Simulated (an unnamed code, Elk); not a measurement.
MnHg: Fourier components of the all-electron density

```
Mn Hg
1.0
     3.28800    0.00000    0.00000
     0.00000    3.28800    0.00000
     0.00000    0.00000    3.31300
Mn Hg
1 1
Cartesian
  1.6440 1.6440 1.6565
  0.0000 0.0000 0.0000
```

Atoms are numbered in the order listed.

Conventional cell: a = 3.288 Å, b = 3.288 Å, c = 3.313 Å, α = 90.00°, β = 90.00°, γ = 90.00°. Mn (atom 1) is surrounded by 8 Hg at 2.85 Å. Hg (atom 2) has 8 Mn at 2.85 Å as nearest neighbours.

The cell is COD entry 1522568, as deposited and not checked against the literature; nothing was relaxed.

Runs of this kind can end on a higher state of the open shell or of the magnetic order, so this needn't be the ground state of the method.

No spin–orbit coupling, which matters for the heavy atoms here.

Level of theory: DFT, PBE, all-electron APW+lo, Dirac cores, scalar-relativistic bands in Elk 11.2.3 with local patches.

Numerical set-up: a Γ-centred 10×10×10 k mesh, Fermi–Dirac smearing of 0.0544 eV, R·Kmax = 8 on the mean sphere radius, lmax = 10, spin-polarised from start moments Mn1 up, ending with a cell moment of 3.86 μB; the unnamed code's LAPW agrees with Elk's plain run of this crystal in finding no gap and within 0.2 μB a magnetic atom in the moment (where the two part, Elk's levels and gaps are left out).

|F| is in electrons for the cell listed above (2 atoms), for atoms at rest (no thermal factor, no anomalous dispersion); h k l refer to that cell's reciprocal vectors, one member of each set of equal d and |F|. The magnetic column is the Fourier component of the spin density alone, without orbital moment.

| h k l | count | d (Å) | sin θ/λ (1/Å) | F modulus (e) | magnetic F modulus (μB) |
| --- | --- | --- | --- | --- | --- |
| 0 0 1 | 2 | 3.3130 | 0.151 | 51.17 | 3.046 |
| 1 0 0 | 4 | 3.2880 | 0.152 | 51.12 | 3.037 |
| 1 0 -1 | 8 | 2.3338 | 0.214 | 85.21 | 2.377 |
| 1 -1 0 | 4 | 2.3250 | 0.215 | 85.11 | 2.369 |
| 1 1 1 | 8 | 1.9031 | 0.263 | ? | ? |
| 0 0 2 | 2 | 1.6565 | 0.302 | 75.68 | 1.551 |
| 0 2 0 | 4 | 1.6440 | 0.304 | 75.44 | 1.533 |
| 0 1 -2 | 8 | 1.4794 | 0.338 | 42.73 | 1.240 |
| 0 2 1 | 8 | 1.4727 | 0.340 | 42.67 | 1.230 |
| 1 2 0 | 8 | 1.4704 | 0.340 | 42.65 | 1.228 |
| 1 -1 -2 | 8 | 1.3491 | 0.371 | 69.02 | 1.041 |
| 2 1 -1 | 16 | 1.3440 | 0.372 | ? | ? |
| 0 2 2 | 8 | 1.1669 | 0.428 | 63.96 | 0.730 |
| 2 2 0 | 4 | 1.1625 | 0.430 | 63.83 | 0.723 |
| 0 0 3 | 2 | 1.1043 | 0.453 | 38.40 | 0.658 |
| 1 -2 -2 | 16 | 1.0997 | 0.455 | 38.30 | 0.617 |
| 2 2 1 | 8 | 1.0969 | 0.456 | 38.26 | 0.613 |
| 3 0 0 | 4 | 1.0960 | 0.456 | 38.28 | 0.644 |
| 0 1 -3 | 8 | 1.0469 | 0.478 | 60.10 | 0.536 |
| 0 3 -1 | 8 | 1.0405 | 0.481 | ? | ? |

(1) Fill in the row 0 3 -1.

(2) Fill in the row 1 1 1.

(3) Fill in the row 2 1 -1.

(4) What is F(000)?

Answers

(1) |F| = 59.88 e, magnetic 0.526 μB.

(2) |F| = 45.97 e, magnetic 1.804 μB.

(3) |F| = 68.89 e, magnetic 1.033 μB.

(4) The number of electrons in the cell, 105.

Wall time with 2 atoms in the input: unnamed code, 2.6 min, on one thread (processor not recorded). Time covers all that its run computed. The unnamed code was a development build.
